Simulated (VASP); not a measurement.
# SiO₂, density of states: which settings are enough?

SiO₂, P3_221 (no. 154), 9 atoms in the cell. AM05; PAW potentials Si, O (PBE set). VASP 6.6.1.

Wanted: density of states by 0.5 eV bins within 8 %.

What the run is for: density of states.

Caution: the series after EDIFF ran at its loose choice, so their scatter is partly unfinished convergence.

POSCAR:
```
SiO2
1.0
    4.9165578074      0.0000000000      0.0000000000
   -2.4582789037      4.2578639604      0.0000000000
    0.0000000000      0.0000000000      5.4316252501
Si O
3 6
Direct
    0.4687982300      0.0000000000      0.6666666667
    0.5312017700      0.5312017700      0.0000000000
    0.0000000000      0.4687982300      0.3333333333
    0.7314397900      0.1445383600      0.4521804000
    0.8554616400      0.5869014300      0.1188470667
    0.4130985700      0.2685602100      0.7855137333
    0.2685602100      0.4130985700      0.2144862667
    0.5869014300      0.8554616400      0.8811529333
    0.1445383600      0.7314397900      0.5478196000
```

The series start from Plane-wave cutoff (eV): 460; k-point mesh: 9 × 9 × 7; Energy points (NEDOS): 2001; Occupations for the DOS: ISMEAR=-5; Electronic threshold (eV): 1e-6; Precision mode (PREC): Accurate. Each series keeps the choices made before it, and each single choice may use up half of a tolerance. Times cover all steps of a run.

## Plane-wave cutoff (eV)

| Plane-wave cutoff (eV) | Density of states by 0.5 eV bins, largest deviation against the largest value | Time (s) |
|---|---|---|
| 320 | 2.9 % | 53 |
| 400 | 0.76 % | 59 |
| 460 | 0.2 % | 92 |
| 520 | 0.44 % | 102 |
| 640 (reference) | 0 % | 137 |

Chosen: 320, the loosest value from which every tighter one stays within half of the tolerance.

## k-point mesh

| k-point mesh | Density of states by 0.5 eV bins, largest deviation against the largest value | Time (s) |
|---|---|---|
| 4 × 4 × 3 | 15 % | 26 |
| 5 × 5 × 4 | 5.7 % | 32 |
| 6 × 6 × 5 | 5.2 % | 33 |
| 7 × 7 × 6 | 3.2 % | 37 |
| 9 × 9 × 7 | 3.6 % | 53 |
| 10 × 10 × 8 | 1.5 % | 58 |
| 13 × 13 × 10 | 1.2 % | 87 |
| 15 × 15 × 12 (reference) | 0 % | 116 |

Chosen: 7 × 7 × 6.

## Energy points (NEDOS)

| Energy points (NEDOS) | Density of states by 0.5 eV bins, largest deviation against the largest value | Time (s) |
|---|---|---|
| 301 | 14 % | 37 |
| 501 | 8.7 % | 36 |
| 1001 | 1.2 % | 39 |
| 2001 | 0.61 % | 37 |
| 4001 (reference) | 0 % | 42 |

Chosen: 1001.

## Occupations for the DOS

| Occupations for the DOS | Density of states by 0.5 eV bins, largest deviation against the largest value | Time (s) |
|---|---|---|
| ISMEAR=-5 | 0 % | 39 |
| ISMEAR=-4 | 0 % | 38 |
| ISMEAR=0 SIGMA=0.05 | 4.6 % | 36 |
| ISMEAR=0 SIGMA=0.1 | 6.8 % | 36 |
| ISMEAR=-15 SIGMA=0.025 | 0 % | 35 |

Chosen: ISMEAR=-5; no other choice that stays within half of the tolerance saves 30 % of the time.

## Electronic threshold (eV)

| Electronic threshold (eV) | Density of states by 0.5 eV bins, largest deviation against the largest value | Time (s) |
|---|---|---|
| 0.001 | 1.7 % | 31 |
| 0.0001 | 1.6 % | 34 |
| 1e-5 | 1.6 % | 34 |
| 1e-6 (reference) | 0 % | 39 |

Chosen: 0.001.

## Precision mode (PREC)

| Precision mode (PREC) | Density of states by 0.5 eV bins, largest deviation against the largest value | Time (s) |
|---|---|---|
| Normal | 1.6 % | 19 |
| Accurate (reference) | 0 % | 31 |

Chosen: Normal.

## All choices together

| Input | Density of states by 0.5 eV bins, largest deviation against the largest value |
|---|---|
| the program's defaults in the DOS step but for cutoff and precision (naive) | 17 % |
| chosen settings | 2.6 % |
| reference settings throughout | 0 % |

The tolerance is met.

## The input

INCAR.step1:
```
SYSTEM = SiO2
  GGA = AM
  ISMEAR = 0
  SIGMA = 0.03
  LWAVE = .False.
  LCHARG = .True.
  NBANDS = 54
  PREC = Normal
  LASPH = .True.
  LREAL = .False.
  ALGO = Normal
  EDIFF = 0.001
  NELM = 120
  GGA_COMPAT = .False.
  ENCUT = 320
  EFERMI = MIDGAP
  KPAR = 8
```

INCAR.step2, as INCAR.step1 but for:
```
- ISMEAR = 0
- SIGMA = 0.03
- LCHARG = .True.
+ ISMEAR = -5
+ LCHARG = .False.
+ NEDOS = 1001
+ LORBIT = 11
+ EMIN = -13.0066
+ EMAX = 11.9934
+ ICHARG = 11
```

KPOINTS.step1:
```
k-points
0
Gamma
  5 5 4
```

KPOINTS.step2:
```
Automatic mesh
0
Gamma
  7 7 6
  0 0 0
```

Commands (each step's output is kept before the next begins):
```
cat potpaw_PBE.64/Si/POTCAR potpaw_PBE.64/O/POTCAR > POTCAR
cp INCAR.step1 INCAR
cp KPOINTS.step1 KPOINTS
mpirun -np 8 vasp_std > vasp.out
cp INCAR.step2 INCAR
cp KPOINTS.step2 KPOINTS
mpirun -np 8 vasp_std > vasp.out
```

The chosen input took VASP 6.6.1 19 s on 8 cores (Intel Xeon Platinum 8375C @ 2.90GHz (Ice Lake)), a shared host.

## An input that fails: tetrahedra on too few k points

VASP's message: IBZKPT: tetrahedron method fails for NKPT<4. NKPT = 1.

k mesh: 9 × 9 × 7 becomes 1 × 1 × 1.

Changes against the starting input:
```
(step 2)
- NELM = 120
- KPAR = 8
+ NELM = 95
```
